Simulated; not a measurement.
Property card for CoGe

Theory: DFT r2SCAN, scalar-relativistic, plane waves, PAW.

Settings: cutoff 500 eV, Γ-centred mesh 8×8×8 on the computed 8-atom cell, Gaussian smearing of 0.10 eV; no spin polarisation.

The structure is relaxed at this level of theory with its symmetry kept. Whether it is the stable form of this composition wasn't checked.

Space group P2_13 (No. 198). a = 4.580 Å, b = 4.580 Å, c = 4.580 Å, α = 90.00°, β = 90.00°, γ = 90.00°
```
atom site symmetry x y z
  Co    4a       .3.  0.1364  0.1364  0.1364
  Ge    4a       .3.  0.8396  0.8396  0.8396
```

(1) Formation energy from the elements' standard states (uncorrected)?

(2) Density of states at the Fermi level?

(3) Löwdin character within 0.5 eV of the Fermi level?

(4) Bader charges (e)?

A ferromagnetic start lost its moments in a first run, so spin was left out; other magnetic orders weren't tried.

## Answers

(1) -0.035 eV/atom.

(2) 0.45 states/eV per cell.

(3) Co 3d 88 %, Ge 4p 8 %.

(4) Co (4 in the cell) -0.11, Ge (4 in the cell) 0.11.

Time and hardware: 3 timed runs behind this (inputs of 2 to 8 atoms) took 4.8 s to 2.1 min of wall time each, on 1 to 2 threads of Intel Xeon 6975P-C (Granite Rapids), where recorded. Some hosts were shared with other jobs. The program was a development build.
